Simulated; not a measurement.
AgO: convergence with ecutfock ratio

Crystal: AgO.

```
Ag O
1.0
     2.92600   -1.73900    0.00000
     2.92600    1.73900    0.00000
    -1.65238    0.00000    5.24067
Ag O
2 2
Direct
  0.50000 0.00000 0.50000
  0.00000 0.50000 0.00000
  0.08400 0.91600 0.75000
  0.91600 0.08400 0.25000
```

```yaml
Program: an electronic-structure code
Task: convergence study
Functional: HSE06
Potentials_or_basis: built-in PAW
Cutoff: 420 eV
Density_cutoff: 1680 eV
k_mesh: 5 × 5 × 3
Occupations: gaussian, width 0.05 eV
Spin: no spin polarisation
```

These are the settings of the first run; the series varies ecutfock ratio, with any setting tied to it.

Hardware: 2 threads of Intel(R) Xeon(R) Platinum 8375C CPU @ 2.90GHz (Ice Lake), with other jobs on the host.

Question: The values tried are 1, 2, 3, 4, loosest first. From which on does the energy stay within 1 meV/atom of the tightest run that finished?

Answer: From 2 on.

```
ecutfock ratio  energy less the tightest run, at zero smearing (meV/atom)  SCF cycles  CPU time (s)  peak memory (GiB)
             1                                                      75.94          19            39                  1
             2                                                       0.33          19            47                1.1
             3                                                       0.00          20            45                1.2
             4                                                       0.00          20            42                1.2
```

The tightest run that finished is the yardstick and may itself not be fully converged.

Caveat, for the tightest run too: the k mesh is coarse (spacing up to 0.43 Å⁻¹), so the values aren't converged, least of all with exact exchange.
